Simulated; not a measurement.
**Convergence of PaO**

```yaml
crystal:
  lattice:
    - [0.00000, 2.46130, 2.46130]
    - [2.46130, 0.00000, 2.46130]
    - [2.46130, 2.46130, 0.00000]
  atoms:
    - { symbol: Pa, position: [0.50000, 0.50000, 0.50000] }
    - { symbol: O, position: [0.00000, 0.00000, 0.00000] }
```

Atom numbers follow the list: Pa1, O2.

The cell is COD entry 1537781, as deposited and not checked against the literature; nothing was relaxed.

Semilocal functionals without a Hubbard term describe localised f shells poorly; where the shell is localised, the real material differs.

Spin–orbit coupling is left out, though it moves levels of the heavy atoms by tenths of an eV or more.

Level of theory: DFT, PBE, all-electron LAPW, scalar-relativistic.

Settings: a Γ-centred 11×11×11 k mesh, Fermi–Dirac smearing of 0.01 eV, basis error target 0.25 meV/atom, no spin polarisation. One setting is then changed at a time.

```tsv
k mesh	free energy less the base's (meV/atom)	P (GPa)	cutoff chosen (eV)
11×11×11 (base)	0.0	1.35	338
3×3×3	60.1	6.35	338
6×6×6	4.7	0.70	338
8×8×8	3.0	1.13	338
15×15×15	1.7	1.41	338
```

Timing: 5 timed runs behind this (inputs of 2 atoms) took 4.5 to 70 s of wall time each (median 20 s), on one thread (processor not recorded). The program was a development build.
